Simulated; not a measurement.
# KHF₂: input, output and frames of a trajectory

The calculation used DFT PBE, scalar-relativistic, plane waves, PAW. The runs took a 420 eV cutoff, a shifted (0.5, 0.5, 0.5 steps) 2×2×2 mesh and Fermi–Dirac smearing (0.039 eV). The mesh is coarse. No spin polarisation.

16 atoms, starting at 1.01 times the perfect crystal's volume (space group I4/mcm, the cell as given, not relaxed at this level); Langevin thermostat at 450 K (friction 0.005 fs⁻¹), fixed cell; 150 steps of 0.5 fs. The run is short and not equilibrated.

The run converged.

Command:
```bash
dft run input.yaml --threads 4 --pin off --max-ram 5120MiB --backend cpu --events-out ev --progress --plain --runs-dir out
```

Input:
```yaml
crystal:
  lattice:
    - [5.6888373477, 0.0, 0.0]
    - [0.0, 5.6888373477, 0.0]
    - [0.0, 0.0, 6.8326247509]
  atoms:
    - { symbol: K, position: [0.0, 0.0, 0.25] }
    - { symbol: K, position: [0.5, 0.5, 0.75] }
    - { symbol: K, position: [0.0, 0.0, 0.75] }
    - { symbol: K, position: [0.5, 0.5, 0.25] }
    - { symbol: H, position: [0.0, 0.5, 0.0] }
    - { symbol: H, position: [0.5, 0.0, 0.5] }
    - { symbol: H, position: [0.5, 0.0, 0.0] }
    - { symbol: H, position: [0.0, 0.5, 0.5] }
    - { symbol: F, position: [0.1408, 0.6408, 0.0] }
    - { symbol: F, position: [0.6408, 0.1408, 0.5] }
    - { symbol: F, position: [0.3592, 0.1408, 0.0] }
    - { symbol: F, position: [0.8592, 0.6408, 0.5] }
    - { symbol: F, position: [0.3592, 0.8592, 0.5] }
    - { symbol: F, position: [0.8592, 0.3592, 0.0] }
    - { symbol: F, position: [0.1408, 0.3592, 0.5] }
    - { symbol: F, position: [0.6408, 0.8592, 0.0] }
basis:
  ecutwfc: 420
kpoints:
  mp_grid: { grid: [2, 2, 2], shift: [0.5, 0.5, 0.5] }
hamiltonian:
  xc: pbe
scf:
  occupations: { method: fermi_dirac, width: 0.0388 }
  lower_state_search: "off"
  convergence: { dr2_threshold: 1.0e-07 }
output:
  forces: true
  stress: true
md:
  timestep: 0.5
  n_steps: 150
  ensemble: nvt_langevin
  temperature: 450.0
  initial_velocities: maxwell_boltzmann
  seed: 70670
  friction: 0.005
```

Output (its end):
```
...
SCF 151 converged in 7 iterations: F = -12695.296159 eV  dr2 = 4.02e-9
md step   150: t =    75.00 fs T =   207.7 K  F+E_penalty+E_count = -12695.29615881 eV  E_kin = 0.429498 eV  P_inst = 1.4640 GPa (7 SCF iters)
SCF converged after 7 iterations
Free energy (F): -12695.296159 eV
Harris-Foulkes:  -12695.296159 eV  (|F-HF|=6.06e-9)
Internal energy: -12695.296159 eV  (E = F + TS)
E sigma→0 (E₀):  -12695.296159 eV
Fermi energy:    3.939009 eV
--- Per-component energies (eV) ---
  E_band       = -807.100675
  E_kinetic    = 2726.473381
  E_local      = -7295.900620  (includes V_loc(G=0)·N_el)
  E_nonlocal   = 643.194976
  E_hartree    = 2647.236553
  E_xc         = -1218.874023
  E_vxc        = -1529.225357  (∫ρ·V_xc dr)
  E_paw        = -4733.422991  (= ΣΔE_a)
  E_vpaw       = -646.130810  (= ΣTr[D̂ρ^β])
  E_aug_tail   = 0.013273  (compensation charges beyond the density's cutoff)
  E_ewald      = -5464.016708
  E_smearing   = -0.000000  (= −TS)
  E_closure    = 0.000000  (closes the sum)
  Σ components = -12695.296159   (vs F -12695.296159, Δ=0.00e0)
--- Forces (eV/Å), atoms counted from 1 ---
  atom   1  K      0.34769301     0.31216645     0.08466486
  atom   2  K     -0.24508842    -0.20480558    -0.07624082
  atom   3  K      0.12679946     0.16584646     0.07036718
  atom   4  K      0.00315692     0.01280260     0.10707359
  atom   5  H      0.47668902    -0.36607539     0.61399835
  atom   6  H      0.31827491    -0.06620267     0.14333232
  atom   7  H     -0.34013060     0.21234699     0.29749590
  atom   8  H     -0.04167289    -0.61929096     0.35919191
  atom   9  F     -1.05244065     0.17726930    -0.66451619
  atom  10  F      0.22843082    -0.21056211     0.03262966
  atom  11  F     -0.09774926    -0.47540347    -0.16046638
  atom  12  F      0.47517134     0.08939442     0.03214785
  atom  13  F     -0.31287781    -0.24130923     0.03212462
  atom  14  F      0.46844562     0.66946338    -0.31382819
  atom  15  F     -0.45147600     0.68477836    -0.26025486
  atom  16  F      0.09677410    -0.14040006    -0.29777614
  max |Σ_I F_I| component: 5.63e-5 eV/Å
--- Stress (GPa, compression-positive) ---
        1.003258       0.197963       0.311855
        0.197962       1.031957      -0.095831
        0.311855      -0.095831       1.734399
  P = ⅓ Tr σ = 1.2565 GPa (12.565 kbar)
--- MD trajectory: 150 steps, t = 0.0 → 75.0 fs ---
  final state: T = 207.7 K   F+E_penalty+E_count = -12695.29615881 eV   E_kin = 0.429498 eV
```

Frames along the run (Å, eV/Å; dE is the potential energy from the first frame):

```xyz
16
Lattice="5.689 0.000 0.000 0.000 5.689 0.000 0.000 0.000 6.833" Properties=species:S:1:pos:R:3:forces:R:3 pbc="T T T" time_fs=0.00 dE_eV=0.0000 T_K=422
K     0.000    0.000    1.708    0.000    0.000    0.000
K     2.844    2.844    5.124    0.000    0.000    0.000
K     0.000    0.000    5.124    0.000    0.000    0.000
K     2.844    2.844    1.708    0.000    0.000    0.000
H     0.000    2.844    0.000    0.000    0.000    0.000
H     2.844    0.000    3.416    0.000    0.000    0.000
H     2.844    0.000    0.000    0.000    0.000    0.000
H     0.000    2.844    3.416    0.000    0.000    0.000
F     0.801    3.645    0.000    0.306    0.306    0.000
F     3.645    0.801    3.416    0.306    0.306    0.000
F     2.043    0.801    0.000   -0.306    0.306    0.000
F     4.888    3.645    3.416   -0.306    0.306    0.000
F     2.043    4.888    3.416   -0.306   -0.306    0.000
F     4.888    2.043    0.000   -0.306   -0.306    0.000
F     0.801    2.043    3.416    0.306   -0.306    0.000
F     3.645    4.888    0.000    0.306   -0.306    0.000
16
Lattice="5.689 0.000 0.000 0.000 5.689 0.000 0.000 0.000 6.833" Properties=species:S:1:pos:R:3:forces:R:3 pbc="T T T" time_fs=6.00 dE_eV=0.2941 T_K=318
K    -0.025   -0.023    1.713    0.026    0.119   -0.001
K     2.872    2.875    5.144   -0.006   -0.201   -0.080
K    -0.022   -0.010    5.121    0.042    0.109    0.024
K     2.843    2.847    1.694    0.027   -0.159    0.105
H     0.037    2.780    0.174   -0.311    0.152   -0.882
H     2.901   -0.142    3.458    0.104    1.144   -0.267
H     2.824   -0.083   -0.040    0.030    0.756    0.181
H     0.045    2.854    3.512   -0.126   -0.211   -0.460
F     0.822    3.606    0.010    0.074   -0.010    0.396
F     3.633    0.810    3.412    0.718    0.112    0.173
F     2.087    0.829   -0.012   -0.597    0.016   -0.090
F     4.896    3.646    3.391   -0.122    0.296    0.235
F     2.045    4.931    3.385   -0.766   -1.272    0.140
F     4.838    2.041    0.021    0.322   -0.036    0.411
F     0.813    2.032    3.451    0.192   -0.001    0.201
F     3.660    4.907   -0.004    0.394   -0.815   -0.086
16
Lattice="5.689 0.000 0.000 0.000 5.689 0.000 0.000 0.000 6.833" Properties=species:S:1:pos:R:3:forces:R:3 pbc="T T T" time_fs=11.50 dE_eV=0.1844 T_K=362
K    -0.046   -0.038    1.719    0.154    0.041   -0.033
K     2.893    2.901    5.169   -0.086   -0.012   -0.192
K    -0.044   -0.016    5.116    0.170    0.011    0.031
K     2.839    2.850    1.685   -0.041    0.048    0.196
H    -0.016    2.777    0.128   -0.015    0.111   -0.495
H     2.958    0.015    3.402   -0.989   -0.240   -0.118
H     2.814   -0.005   -0.043    0.403    0.250    0.172
H     0.050    2.828    3.477   -0.047   -0.007   -0.263
F     0.844    3.562    0.027   -0.176    0.029    0.189
F     3.633    0.828    3.404    1.139    0.756    0.109
F     2.124    0.857   -0.033   -0.724    0.087   -0.087
F     4.905    3.655    3.369   -0.076    0.044    0.191
F     2.029    4.953    3.353   -0.171   -0.649    0.110
F     4.805    2.037    0.051    0.334    0.018    0.191
F     0.824    2.023    3.484    0.011    0.019    0.094
F     3.682    4.911    0.005    0.115   -0.507   -0.097
16
Lattice="5.689 0.000 0.000 0.000 5.689 0.000 0.000 0.000 6.833" Properties=species:S:1:pos:R:3:forces:R:3 pbc="T T T" time_fs=17.50 dE_eV=0.2100 T_K=329
K    -0.064   -0.051    1.726    0.127    0.043   -0.054
K     2.906    2.924    5.193   -0.095    0.058   -0.303
K    -0.066   -0.014    5.114    0.148   -0.017    0.013
K     2.835    2.859    1.680   -0.018    0.126    0.273
H    -0.106    2.825   -0.020    0.495   -0.291    0.500
H     2.765    0.172    3.320    0.247   -0.591    0.274
H     2.911    0.121    0.005    0.043   -0.282   -0.105
H     0.057    2.792    3.385   -0.137    0.269    0.242
F     0.866    3.513    0.052   -0.659    0.156   -0.304
F     3.654    0.867    3.401   -0.085    0.288   -0.083
F     2.152    0.894   -0.056   -0.367    0.012    0.064
F     4.908    3.668    3.350    0.097   -0.237    0.022
F     2.010    4.967    3.332   -0.134    0.164   -0.046
F     4.777    2.022    0.083    0.324    0.347   -0.328
F     0.837    2.023    3.519   -0.051    0.000   -0.172
F     3.710    4.904    0.021    0.066   -0.046    0.007
16
Lattice="5.689 0.000 0.000 0.000 5.689 0.000 0.000 0.000 6.833" Properties=species:S:1:pos:R:3:forces:R:3 pbc="T T T" time_fs=23.00 dE_eV=0.3867 T_K=236
K    -0.082   -0.063    1.730    0.104    0.179   -0.053
K     2.913    2.942    5.216   -0.059   -0.033   -0.384
K    -0.084   -0.006    5.110    0.124    0.081   -0.003
K     2.832    2.872    1.678    0.048    0.012    0.348
H    -0.055    2.794   -0.030    0.274   -0.234    0.660
H     2.640    0.160    3.313    0.870   -0.318    0.279
H     3.036    0.191    0.000   -0.716   -0.342   -0.073
H     0.046    2.823    3.370   -0.033    0.036    0.356
F     0.874    3.472    0.073   -0.573    0.252   -0.408
F     3.672    0.914    3.391   -0.598   -0.117   -0.066
F     2.175    0.934   -0.066    0.384   -0.502    0.083
F     4.911    3.678    3.338    0.217   -0.276    0.029
F     1.992    4.983    3.330   -0.147    0.294   -0.025
F     4.768    2.015    0.102    0.411    0.251   -0.423
F     0.849    2.031    3.538   -0.246    0.261   -0.249
F     3.734    4.898    0.041   -0.061    0.455   -0.070
16
Lattice="5.689 0.000 0.000 0.000 5.689 0.000 0.000 0.000 6.833" Properties=species:S:1:pos:R:3:forces:R:3 pbc="T T T" time_fs=29.00 dE_eV=0.3342 T_K=255
K    -0.102   -0.070    1.732    0.142    0.237   -0.044
K     2.915    2.961    5.236    0.010   -0.011   -0.419
K    -0.099    0.000    5.104    0.122    0.123    0.032
K     2.825    2.882    1.680    0.137    0.011    0.437
H     0.053    2.681    0.146   -0.446    0.209   -0.222
H     2.765    0.086    3.406    0.124    0.196   -0.263
H     2.947    0.191   -0.009    0.075   -0.264    0.051
H     0.041    2.872    3.445    0.102   -0.244   -0.021
F     0.878    3.431    0.099   -0.016    0.307   -0.026
F     3.684    0.961    3.387   -0.574   -0.719    0.203
F     2.212    0.973   -0.072   -0.224   -0.502    0.011
F     4.914    3.688    3.325    0.138   -0.156    0.245
F     1.973    5.004    3.331    0.553    0.312    0.262
F     4.763    2.018    0.112    0.553   -0.158   -0.003
F     0.857    2.047    3.557   -0.344    0.424   -0.068
F     3.756    4.914    0.062   -0.352    0.236   -0.174
16
Lattice="5.689 0.000 0.000 0.000 5.689 0.000 0.000 0.000 6.833" Properties=species:S:1:pos:R:3:forces:R:3 pbc="T T T" time_fs=34.50 dE_eV=0.5337 T_K=148
K    -0.118   -0.079    1.730    0.272    0.169   -0.015
K     2.923    2.978    5.246   -0.030    0.059   -0.424
K    -0.106    0.010    5.102    0.215    0.054    0.046
K     2.824    2.891    1.683    0.111    0.084    0.471
H     0.027    2.632    0.248   -0.247    0.457   -0.693
H     2.917    0.091    3.422   -0.631    0.499   -0.351
H     2.862    0.134   -0.008    0.574    0.128    0.055
H     0.069    2.846    3.502    0.058   -0.014   -0.271
F     0.884    3.405    0.123   -0.031    0.326    0.162
F     3.683    0.994    3.398   -0.494   -1.173    0.234
F     2.243    1.002   -0.078   -0.557   -0.710    0.007
F     4.923    3.696    3.319   -0.046   -0.099    0.364
F     1.961    5.025    3.330    1.170    0.400    0.313
F     4.769    2.021    0.116    0.401   -0.313    0.240
F     0.858    2.069    3.576   -0.208    0.173    0.066
F     3.763    4.934    0.071   -0.558   -0.041   -0.205
16
Lattice="5.689 0.000 0.000 0.000 5.689 0.000 0.000 0.000 6.833" Properties=species:S:1:pos:R:3:forces:R:3 pbc="T T T" time_fs=40.50 dE_eV=0.4777 T_K=190
K    -0.132   -0.086    1.730    0.429    0.200    0.046
K     2.928    2.998    5.248   -0.095    0.041   -0.431
K    -0.106    0.019    5.103    0.316    0.055    0.006
K     2.827    2.898    1.686    0.072    0.077    0.471
H    -0.048    2.716    0.182    0.368   -0.006   -0.244
H     2.897    0.211    3.371   -0.458   -0.033    0.028
H     2.962    0.107    0.003   -0.047    0.595   -0.033
H     0.091    2.821    3.468   -0.277    0.445   -0.082
F     0.898    3.379    0.149   -0.054    0.875   -0.061
F     3.674    1.016    3.413   -0.347   -0.710    0.037
F     2.271    1.025   -0.085   -0.165   -1.100    0.054
F     4.929    3.706    3.326   -0.256    0.032    0.230
F     1.967    5.057    3.330    0.826    0.421    0.123
F     4.788    2.022    0.118   -0.248   -0.321    0.019
F     0.850    2.096    3.589    0.311   -0.417    0.026
F     3.761    4.949    0.078   -0.374   -0.154   -0.189
16
Lattice="5.689 0.000 0.000 0.000 5.689 0.000 0.000 0.000 6.833" Properties=species:S:1:pos:R:3:forces:R:3 pbc="T T T" time_fs=46.00 dE_eV=0.5336 T_K=154
K    -0.139   -0.091    1.732    0.364    0.316    0.048
K     2.931    3.016    5.245   -0.038    0.052   -0.417
K    -0.098    0.020    5.103    0.234    0.161   -0.005
K     2.830    2.898    1.691    0.181    0.099    0.471
H     0.000    2.799    0.063   -0.140   -0.684    0.377
H     2.757    0.313    3.342    0.268   -0.554    0.262
H     3.063    0.254   -0.013   -0.442   -0.147    0.052
H     0.070    2.892    3.403   -0.046   -0.076    0.316
F     0.910    3.364    0.174    0.356    1.331   -0.357
F     3.657    1.031    3.427   -0.529   -0.345   -0.074
F     2.294    1.034   -0.087   -0.189   -0.462   -0.019
F     4.927    3.711    3.338   -0.216    0.150    0.064
F     1.988    5.081    3.335    0.312    0.526    0.001
F     4.813    2.023    0.126   -0.299   -0.170   -0.316
F     0.840    2.109    3.599    0.134   -0.081   -0.175
F     3.756    4.964    0.085    0.048   -0.116   -0.228
16
Lattice="5.689 0.000 0.000 0.000 5.689 0.000 0.000 0.000 6.833" Properties=species:S:1:pos:R:3:forces:R:3 pbc="T T T" time_fs=52.00 dE_eV=0.6040 T_K=122
K    -0.142   -0.098    1.734    0.272    0.297    0.026
K     2.937    3.037    5.236   -0.057    0.058   -0.363
K    -0.084    0.022    5.101    0.131    0.164    0.011
K     2.835    2.896    1.697    0.204    0.113    0.488
H     0.019    2.723    0.040    0.104   -0.110    0.589
H     2.689    0.270    3.414    0.624   -0.099   -0.136
H     3.086    0.375   -0.023    0.005   -1.073    0.128
H     0.035    2.929    3.443    0.189   -0.403    0.142
F     0.926    3.365    0.205    0.049    0.954   -0.516
F     3.627    1.044    3.433   -0.150   -0.134    0.159
F     2.309    1.036   -0.086   -0.875    0.534   -0.133
F     4.918    3.702    3.346   -0.368    0.429    0.132
F     2.016    5.101    3.335   -0.338   -0.135    0.171
F     4.827    2.020    0.123   -0.286   -0.354   -0.421
F     0.839    2.121    3.603    0.116   -0.035   -0.049
F     3.745    4.978    0.082    0.382   -0.207   -0.228
16
Lattice="5.689 0.000 0.000 0.000 5.689 0.000 0.000 0.000 6.833" Properties=species:S:1:pos:R:3:forces:R:3 pbc="T T T" time_fs=57.50 dE_eV=0.4728 T_K=226
K    -0.147   -0.104    1.733    0.394    0.233    0.093
K     2.945    3.062    5.224   -0.120   -0.103   -0.282
K    -0.066    0.028    5.098    0.214    0.144    0.016
K     2.843    2.900    1.705    0.170    0.018    0.447
H     0.053    2.631    0.183    0.071    0.400   -0.062
H     2.814    0.202    3.433   -0.009    0.296   -0.219
H     3.075    0.218    0.020   -0.603    0.213   -0.148
H     0.037    2.857    3.502    0.057    0.121   -0.147
F     0.937    3.385    0.231   -0.205    0.596   -0.247
F     3.600    1.052    3.434    0.546   -0.015    0.219
F     2.309    1.047   -0.088   -0.326   -0.336    0.014
F     4.911    3.697    3.354   -0.395    0.344    0.235
F     2.037    5.115    3.334   -0.407   -0.665    0.179
F     4.825    2.014    0.117    0.032   -0.376   -0.082
F     0.843    2.133    3.600    0.216   -0.366    0.090
F     3.738    4.988    0.074    0.365   -0.503   -0.104
16
Lattice="5.689 0.000 0.000 0.000 5.689 0.000 0.000 0.000 6.833" Properties=species:S:1:pos:R:3:forces:R:3 pbc="T T T" time_fs=63.50 dE_eV=0.6281 T_K=144
K    -0.148   -0.107    1.723    0.378    0.205    0.114
K     2.956    3.085    5.211   -0.088   -0.138   -0.206
K    -0.046    0.041    5.095    0.176    0.116    0.060
K     2.856    2.903    1.719    0.225    0.019    0.377
H     0.079    2.665    0.325   -0.230    0.161   -0.838
H     2.912    0.210    3.415   -0.778   -0.049   -0.110
H     2.905    0.102    0.063    0.289    0.803   -0.407
H     0.056    2.800    3.515   -0.242    0.643   -0.189
F     0.949    3.420    0.262   -0.625    0.248    0.039
F     3.576    1.063    3.439    1.123    0.339    0.171
F     2.300    1.051   -0.096   -0.677   -0.764    0.175
F     4.900    3.700    3.362   -0.297    0.172    0.226
F     2.047    5.120    3.336   -0.245   -0.714    0.105
F     4.822    1.994    0.107    0.766    0.226    0.374
F     0.859    2.140    3.602    0.380   -0.642    0.090
F     3.736    4.988    0.069   -0.155   -0.624    0.017
16
Lattice="5.689 0.000 0.000 0.000 5.689 0.000 0.000 0.000 6.833" Properties=species:S:1:pos:R:3:forces:R:3 pbc="T T T" time_fs=69.00 dE_eV=0.5009 T_K=202
K    -0.150   -0.111    1.716    0.254    0.298    0.069
K     2.963    3.100    5.198   -0.096   -0.134   -0.142
K    -0.032    0.056    5.093    0.047    0.169    0.070
K     2.868    2.904    1.734    0.193    0.032    0.280
H     0.036    2.755    0.244    0.016   -0.261   -0.329
H     2.836    0.209    3.386   -0.197    0.324    0.058
H     2.824    0.189    0.007    1.052   -0.405   -0.050
H     0.050    2.888    3.428    0.186   -0.154    0.347
F     0.951    3.455    0.291   -0.809    0.245   -0.220
F     3.564    1.080    3.450    0.782   -0.013    0.086
F     2.284    1.042   -0.104   -1.327    0.365   -0.047
F     4.886    3.702    3.377    0.078    0.066    0.031
F     2.042    5.118    3.333   -0.397   -0.775    0.026
F     4.835    1.987    0.102    0.693    0.538    0.146
F     0.876    2.135    3.604   -0.360    0.242   -0.241
F     3.733    4.980    0.063   -0.116   -0.537   -0.085
16
Lattice="5.689 0.000 0.000 0.000 5.689 0.000 0.000 0.000 6.833" Properties=species:S:1:pos:R:3:forces:R:3 pbc="T T T" time_fs=75.00 dE_eV=0.4817 T_K=208
K    -0.154   -0.116    1.712    0.348    0.312    0.085
K     2.967    3.115    5.185   -0.245   -0.205   -0.076
K    -0.018    0.077    5.083    0.127    0.166    0.070
K     2.886    2.897    1.752    0.003    0.013    0.107
H    -0.030    2.779    0.092    0.477   -0.366    0.614
H     2.725    0.292    3.374    0.318   -0.066    0.143
H     2.988    0.196   -0.092   -0.340    0.212    0.297
H     0.086    2.969    3.428   -0.042   -0.619    0.359
F     0.951    3.493    0.321   -1.052    0.177   -0.665
F     3.565    1.092    3.465    0.228   -0.211    0.033
F     2.254    1.034   -0.121   -0.098   -0.475   -0.160
F     4.870    3.701    3.397    0.475    0.089    0.032
F     2.027    5.104    3.326   -0.313   -0.241    0.032
F     4.859    1.984    0.095    0.468    0.669   -0.314
F     0.885    2.125    3.598   -0.451    0.685   -0.260
F     3.724    4.966    0.055    0.097   -0.140   -0.298
```

Wall times with 16 atoms in the input: PBE single point, 0.78 s; PBE dynamics run, 72 s. They ran on 4 threads (processor not recorded). This isn't a like-for-like benchmark. The program was a development build.
